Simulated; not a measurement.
VO: levels along high-symmetry lines

```
V O
1.0
     0.00000    2.03550    2.03550
     2.03550    0.00000    2.03550
     2.03550    2.03550    0.00000
V O
1 1
Direct
  0.50000 0.50000 0.50000
  0.00000 0.00000 0.00000
```

Atom numbers follow the list: V1, O2.

The geometry is COD entry 1537725, unchecked; take it as a test cell.

Semilocal functionals without U often leave such compounds metallic or with too small a gap, and the real magnetic order may differ.

Computed with DFT, PBE, all-electron LAPW, Dirac equation with spin-orbit coupling.

Settings: a Γ-centred 15×15×15 k mesh, Fermi–Dirac smearing of 0.03 eV, basis error target 0.5 meV/atom, spin-polarised from start moments V1 1.5 μB, magnetisation along z, ending with a spin moment of 0.11 μB in the cell.

Points in fractions of the reciprocal vectors of this cell: Γ (0, 0, 0), X (0.5, 0, 0.5), U (0.625, 0.25, 0.625), K (0.375, 0.375, 0.75), L (0.5, 0.5, 0.5), W (0.5, 0.25, 0.75). The path joins them by straight lines in the order Γ–X–U–K–Γ–L–W–X; legs that retrace an earlier one aren't tabulated. Energies are in eV from the Fermi level.

(1) List the levels at K between -20 and 1.5 eV.

(2) List the levels at X between -20 and 1.5 eV.

(3) List the levels at U between -20 and 1.5 eV.

(4) What is the band gap?

Results:

(1) -8.86, -8.85, -8.83, -8.81, -7.76, -7.75, -2.24, -2.16, 0.68, 0.73, 0.78, 0.85.

(2) -9.05, -9.04, -6.94 (×2), -6.89 (×2), -4.40, -4.32, 0.49, 0.54, 1.12 (×2), 1.25 (×2), 1.45.

(3) -8.86, -8.85, -8.83, -8.81, -7.76, -7.75, -2.24, -2.16, 0.68, 0.72, 0.79, 0.85.

(4) none: bands cross the Fermi level, a metal.

The run behind this (2 atoms in its input) took 17 min of wall time on one thread (processor not recorded). The program was a development build.
